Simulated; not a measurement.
EuCd2Sb2:

```
Eu Sb Cd
1.0
     4.74392    0.00000    0.00000
    -2.37196    4.10836    0.00000
     0.00000    0.00000    7.70452
Eu Sb Cd
1 2 2
Direct
  0.00000 0.00000 0.00000
  0.33333 0.66667 0.24559
  0.66667 0.33333 0.75441
  0.33333 0.66667 0.63470
  0.66667 0.33333 0.36530
```

The cell is a database's computed one.

| Item | Value |
| --- | --- |
| Program | unnamed code |
| Task | relaxation of cell and atoms |
| Functional | revPBE |
| Dispersion | D3(BJ) |
| Potentials or basis | built-in PAW |
| Cutoff | 420 eV (not typed: the program's choice for these potentials) |
| k mesh | 7 × 7 × 4 |
| Occupations | fermi-dirac, width 0.05 eV |
| Spin | collinear spin, ferromagnetic start |
| Starting moments | [7.0, 0.0, 0.0, 0.0, 0.0] μB |

At the start: volume 30.03 Å³/atom.

Question: How do energy, volume and symmetry change on relaxing?

Answer: It ends after 6 steps and the volume is 28.25 Å³/atom (-5.9 %); space group P-3m1 (No. 164, to 0.05 Å); moment 6.97 μB per cell.

The path:
| step | energy change (eV) | largest force (eV/Å) | volume (Å³) |
| --- | --- | --- | --- |
| 1 | 0.0000 | 0.1369 | 150.16 |
| 2 | -0.0788 | 0.0502 | 140.33 |
| 3 | -0.0816 | 0.0246 | 141.34 |
| 4 | -0.0818 | 0.0118 | 141.37 |
| 5 | -0.0818 | 0.0009 | 141.27 |
| 6 | -0.0787 | 0.0009 | 141.27 |

Final structure:
```cif
data_structure
_symmetry_space_group_name_H-M 'P 1'
_symmetry_Int_Tables_number 1
_cell_length_a 4.6909
_cell_length_b 4.6909
_cell_length_c 7.4135
_cell_angle_alpha 90.000
_cell_angle_beta 90.000
_cell_angle_gamma 120.000
_cell_volume 141.27
loop_
_atom_site_label
_atom_site_type_symbol
_atom_site_fract_x
_atom_site_fract_y
_atom_site_fract_z
_atom_site_occupancy
Eu1 Eu 0.00000 0.00000 0.00000 1
Sb1 Sb 0.33333 0.66667 0.23727 1
Sb2 Sb 0.66667 0.33333 0.76273 1
Cd1 Cd 0.33333 0.66667 0.63509 1
Cd2 Cd 0.66667 0.33333 0.36491 1
```

Caveat: the plane-wave basis is chosen anew once the cell has moved, so the energies of steps on either side of that aren't comparable; a cell with one magnetic atom can't hold antiferromagnetic order, which such compounds often take; without U or exact exchange the f levels are misplaced, which can close gaps and shift moments and volumes; pairwise dispersion overbinds metals, which lowers pressure and volume; the PAW data sets come from PBE, with cores solved anew for the run's functional, which leaves a small shift of forces and pressure.

The revPBE+D3(BJ) cell relaxation behind this (5 atoms in its input) took 3.7 min on 2 threads of Arm Neoverse N1, with a peak memory of 0.7 GiB. Command: `dft run input.yaml --threads 2 --pin off --max-ram 5632MiB --backend cpu --events-out ev --progress --plain --runs-dir out`. The host was shared, and the program was a development build.
